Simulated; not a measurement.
Input, command and steps of a relaxation.

```yaml
crystal:
  lattice:
    - [3.9998, 0.0, 0.0]
    - [0.0, 3.9998, 0.0]
    - [0.0, 0.0, 4.018]
  atoms:
    - { symbol: Ba, position: [0.0, 0.0, 0.0] }
    - { symbol: Ti, position: [0.5, 0.5, 0.49] }
    - { symbol: O, position: [0.5, 0.5, 0.019] }
    - { symbol: O, position: [0.5, 0.0, 0.517] }
    - { symbol: O, position: [0.0, 0.5, 0.517] }
basis:
  ecutwfc: 420
kpoints:
  mp_grid: { grid: [8, 8, 8] }
hamiltonian:
  xc: pbe
scf:
  occupations: { method: gaussian, width: 0.02 }
output:
  forces: true
  stress: true
  eigenvalues: true
relax:
  adjacent_minimum: "off"
  f_tol: 0.01
  max_steps: 40
```

```bash
dft run input.yaml --threads 2 --pin off --max-ram 5120MiB --backend cpu --events-out ev --progress --plain --runs-dir out
```

All numbers below come from an electronic-structure code, DFT PBE, scalar-relativistic, plane waves, PAW.

Of 6 frames 5 are shown, positions in Å and forces in eV/Å; the SCF threshold varies from step to step.

```xyz
5
Lattice="3.9998 0.0000 0.0000 0.0000 3.9998 0.0000 0.0000 0.0000 4.0180" Properties=species:S:1:pos:R:3:forces:R:3 pbc="T T T" step=1 free_energy_over_end_meV_per_atom=1.23
Ba    0.0000    0.0000    0.0000    0.0000    0.0000    0.0421
Ti    1.9999    1.9999    1.9688    0.0000    0.0000   -0.1478
O     1.9999    1.9999    0.0763    0.0000    0.0000    0.3105
O     1.9999    0.0000    2.0773    0.0000    0.0000   -0.1024
O     0.0000    1.9999    2.0773    0.0000    0.0000   -0.1024
5
Lattice="3.9998 0.0000 0.0000 0.0000 3.9998 0.0000 0.0000 0.0000 4.0180" Properties=species:S:1:pos:R:3:forces:R:3 pbc="T T T" step=2 free_energy_over_end_meV_per_atom=0.67
Ba    0.0000    0.0000    0.0128    0.0000    0.0000   -0.0287
Ti    1.9999    1.9999    1.9714    0.0000    0.0000   -0.1534
O     1.9999    1.9999    0.0858    0.0000    0.0000    0.1344
O     1.9999    0.0000    2.0649    0.0000    0.0000    0.0239
O     0.0000    1.9999    2.0649    0.0000    0.0000    0.0239
5
Lattice="3.9998 0.0000 0.0000 0.0000 3.9998 0.0000 0.0000 0.0000 4.0180" Properties=species:S:1:pos:R:3:forces:R:3 pbc="T T T" step=3 free_energy_over_end_meV_per_atom=0.54
Ba    0.0000    0.0000    0.0049    0.0000    0.0000    0.0243
Ti    1.9999    1.9999    1.9713    0.0000    0.0000   -0.1774
O     1.9999    1.9999    0.0907    0.0000    0.0000    0.0934
O     1.9999    0.0000    2.0664    0.0000    0.0000    0.0299
O     0.0000    1.9999    2.0664    0.0000    0.0000    0.0299
5
Lattice="3.9998 0.0000 0.0000 0.0000 3.9998 0.0000 0.0000 0.0000 4.0180" Properties=species:S:1:pos:R:3:forces:R:3 pbc="T T T" step=4 free_energy_over_end_meV_per_atom=0.21
Ba    0.0000    0.0000   -0.0010    0.0000    0.0000    0.0430
Ti    1.9999    1.9999    1.9636    0.0000    0.0000   -0.1307
O     1.9999    1.9999    0.0975    0.0000    0.0000    0.0429
O     1.9999    0.0000    2.0699    0.0000    0.0000    0.0224
O     0.0000    1.9999    2.0699    0.0000    0.0000    0.0224
5
Lattice="3.9998 0.0000 0.0000 0.0000 3.9998 0.0000 0.0000 0.0000 4.0180" Properties=species:S:1:pos:R:3:forces:R:3 pbc="T T T" step=6 free_energy_over_end_meV_per_atom=0.00
Ba    0.0000    0.0000    0.0001    0.0000    0.0000    0.0007
Ti    1.9999    1.9999    1.9515    0.0000    0.0000   -0.0020
O     1.9999    1.9999    0.1016    0.0000    0.0000   -0.0014
O     1.9999    0.0000    2.0732    0.0000    0.0000    0.0014
O     0.0000    1.9999    2.0732    0.0000    0.0000    0.0014
```

The run took 43 s on 2 threads of Arm Neoverse V1 (shared host), peak memory 0.46 GiB.